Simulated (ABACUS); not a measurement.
## CaH2O2 (Portlandite): equation of state with PBE

The system is CaH2O2 (Portlandite).

```
Ca O H
1.0
     3.58900    0.00000    0.00000
    -1.79450    3.10817    0.00000
     0.00000    0.00000    4.91100
Ca O H
1 2 2
Cartesian
  0.0000 0.0000 0.0000
  1.7945 1.0361 1.1497
  0.0000 2.0721 3.7613
  1.7945 1.0361 2.1044
  0.0000 2.0721 2.8066
```

```yaml
Program: ABACUS 3.10.1
Task: equation of state
Functional: PBE
Potentials_or_basis: PseudoDojo NC SR 0.4.1 PBE standard
Cutoff: 1143 eV
Density_cutoff: 4572 eV
Basis: plane waves
k_mesh: 9 × 9 × 6
Occupations: fermi-dirac, width 0.05 eV
Spin: no spin polarisation
```

```yaml
Equilibrium_volume: 11.22 Å³/atom
Bulk_modulus_at_fixed_shape_and_positions: 86 GPa
Pressure_derivative_of_the_bulk_modulus: 3.9
```

Energy against volume, from the lowest point:
```csv
volume (Å³/atom),energy (meV/atom)
10.299,23.41
10.518,13.14
10.738,6.01
10.957,1.71
11.176,0.00
11.395,0.62
11.614,3.37
```

All runs of the series together: 2.1 min on 4 threads of Intel(R) Xeon(R) 6975P-C (Granite Rapids), with other jobs on the host.

Caveat: the cell was scaled at fixed shape and fractional positions, which overstates the stiffness of a crystal with free parameters, most of all of layers and chains.
